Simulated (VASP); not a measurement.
# C: how does this run end? (surface energy)

C, slab, 12 atoms in the cell. PBE; PAW potentials C (PBE set).

INCAR.step1:
```
ALGO = Normal
EDIFF = 1E-6
ENCUT = 525
GGA = PE
ISMEAR = 0
KPAR = 8
LASPH = True
LCHARG = False
LREAL = False
LWAVE = False
NELM = 120
PREC = Accurate
SIGMA = 0.05
```

INCAR.step2, as INCAR.step1 but for:
```
+ DIPOL = 0.5 0.5 0.5
+ IDIPOL = 3
+ LDIPOL = True
+ LVACPOTAV = True
+ LVHAR = True
```

KPOINTS.step1:
```
Automatic mesh
0
Gamma
  8 6 42
  0 0 0
```

KPOINTS.step2:
```
Automatic mesh
0
Gamma
  8 6 1
  0 0 0
```

POSCAR.step1:
```
C
1.0
    2.5254849872      0.0000000000      0.0000000000
    0.0000000000      3.5715751206      0.0000000000
    1.2627424937      1.7857875603      1.2627424937
C
2
Direct
    0.5000000000      0.7500000000      0.0000000000
    0.0000000000      0.0000000000      0.0000000000
```

POSCAR.step2:
```
C
1.0
    2.5254849872      0.0000000000      0.0000000000
    0.0000000000      3.5715751206      0.0000000000
    0.0000000000      0.0000000000      8.3137124682
C
12
Direct
    0.7500000000      0.0000000000      0.1202832073
    0.2500000000      0.2500000000      0.1202832073
    0.2500000000      0.5000000000      0.2721699243
    0.7500000000      0.7500000000      0.2721699243
    0.7500000000      0.0000000000      0.4240566415
    0.2500000000      0.2500000000      0.4240566415
    0.2500000001      0.5000000000      0.5759433585
    0.7500000001      0.7500000000      0.5759433585
    0.7500000001      0.0000000000      0.7278300757
    0.2500000001      0.2500000000      0.7278300757
    0.2500000001      0.5000000000      0.8797167927
    0.7500000001      0.7500000000      0.8797167927
```

Commands (each step's output is kept before the next begins):
```
cat potpaw_PBE.64/C/POTCAR > POTCAR
cp INCAR.step1 INCAR
cp KPOINTS.step1 KPOINTS
cp POSCAR.step1 POSCAR
mpirun -np 8 vasp_std > vasp.out
rm WAVECAR CHG
cp INCAR.step2 INCAR
cp KPOINTS.step2 KPOINTS
cp POSCAR.step2 POSCAR
mpirun -np 8 vasp_std > vasp.out
```

## Answer

The run ends normally, but its results are wrong: surface energy, atoms not relaxed 4.049 in place of 6.748 J/m²; face levels off by up to 4.261 eV.

Cause: vacuum far too thin.

What mends it: Vacuum (Å): 2 becomes 12.

The working inputs serve as the yardstick here. Their own meshes and cutoffs needn't be converged.

Time and hardware: 3 timed runs behind this took 19 s to 23 min of wall time each, on 8 MPI ranks of Intel Xeon Platinum 8259CL (Skylake/Cascade Lake). Among them: PBE relaxation, 23 min. The hosts were shared with other jobs.
